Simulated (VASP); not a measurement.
Crystal: ScPt.

```
Sc Pt
1.0
     3.28943    0.00000    0.00000
     0.00000    3.28943    0.00000
     0.00000    0.00000    3.28943
Sc Pt
1 1
Direct
  0.50000 0.50000 0.50000
  0.00000 0.00000 0.00000
```

The cell comes from a database or a generator and needn't be the stable form of this composition.

- Program: VASP 6.6.1
- Task: relaxation of cell and atoms
- Functional: LDA
- Potentials or basis: VASP PAW LDA potentials, release 64 (Sc_sv, Pt)
- Cutoff: 600 eV
- k mesh: 12 × 12 × 12
- Occupations: gaussian, width 0.1 eV
- Spin: no spin polarisation

At the start: pressure -7.2 GPa; volume 17.80 Å³/atom.

Question: Where does the relaxation end?

Answer: Over 4 steps the energy falls by 20.1 meV/atom and the volume is 16.94 Å³/atom (-4.8 %); space group Pm-3m (No. 221, to 0.05 Å).

The path:
| step | energy change (eV) | largest force (eV/Å) | pressure (GPa) | volume (Å³) |
| --- | --- | --- | --- | --- |
| 1 | 0.0000 | 0.0000 | -7.20 | 35.59 |
| 2 | 0.0444 | 0.0000 | 12.79 | 31.63 |
| 3 | -0.0402 | 0.0000 | -0.15 | 33.91 |
| 4 | -0.0402 | 0.0000 | 0.00 | 33.87 |

Final structure:
```xyz
2
Lattice="3.2356 0.0000 0.0000 0.0000 3.2356 0.0000 0.0000 0.0000 3.2356" Properties=species:S:1:pos:R:3 pbc="T T T"
Sc    1.6178    1.6178    1.6178
Pt    0.0000    0.0000    0.0000
```

Time and hardware: the LDA cell relaxation behind this (2 atoms in its input) took 80 s of wall time on one MPI rank of Intel Xeon 6975P-C (Granite Rapids). Command: `mpirun -np 1 vasp_std > vasp.out`. The host was shared with other jobs.
